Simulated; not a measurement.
# Mg3Ti under changes of volume

One of the cells (21.185 Å³/atom); the others are scaled copies at fixed shape and fractional positions:

```
CELL_PARAMETERS angstrom
-1.53482 5.09108 2.71122
1.53482 -5.09108 2.71122
1.53482 5.09108 -2.71122
ATOMIC_POSITIONS crystal
Ti 0.33333 0.33333 0.00000
Mg 0.25075 0.00038 0.25037
Mg 0.75001 0.00038 0.74963
Mg 0.83258 0.33258 0.50000
```

The cell comes from a database or a generator and needn't be the stable form of this composition.

* Program: an electronic-structure code
* Functional: PBE
* Potentials or basis: built-in PAW
* Cutoff: 420 eV (not typed: the program's choice for these potentials)
* k mesh: 10 × 10 × 10
* Occupations: fermi-dirac, width 0.05 eV
* Spin: no spin polarisation

| volume (Å³/atom) | energy over the lowest point (meV/atom) | pressure (GPa) | largest force (eV/Å) |
| --- | --- | --- | --- |
| 19.914 | 8.22 | 2.8 | 0.086 |
| 20.338 | 2.53 | 1.6 | 0.082 |
| 20.762 | 0.00 | 0.4 | 0.089 |
| 21.185 | 0.33 | -0.6 | 0.096 |
| 21.609 | 3.26 | -1.5 | 0.103 |
| 22.033 | ? | ? | ? |
| 22.456 | 15.94 | -3.1 | 0.117 |

Task: What does the run at 22.033 Å³/atom give?

Result: Energy over the lowest point 8.53 meV/atom; pressure -2.4 GPa; largest force 0.110 eV/Å.

Worked out: A Birch-Murnaghan fit of order 3 (a polynomial in V^(-2/3)) to the other rows has its minimum at 20.92 Å³/atom with B0 = V·E''(V) = 51 GPa and B' = 3.8 at fixed shape and positions, which overstates the stiffness. It gives 8.54 meV/atom at 22.033 Å³/atom, against the run's 8.53, and -dE/dV = -2.4 GPa, against -2.4.

Energies are extrapolated to zero smearing.

Run times: 7 timed runs behind this (PBE single point; inputs of 4 atoms) took 14 to 25 s of wall time each (median 22 s), on 2 threads of Arm Neoverse V1. Launch command: `dft run input.yaml --threads 2 --pin off --max-ram 5120MiB --backend cpu --events-out ev --progress --plain --runs-dir out`. The hosts were shared, so the times are rough. The program was a development build.
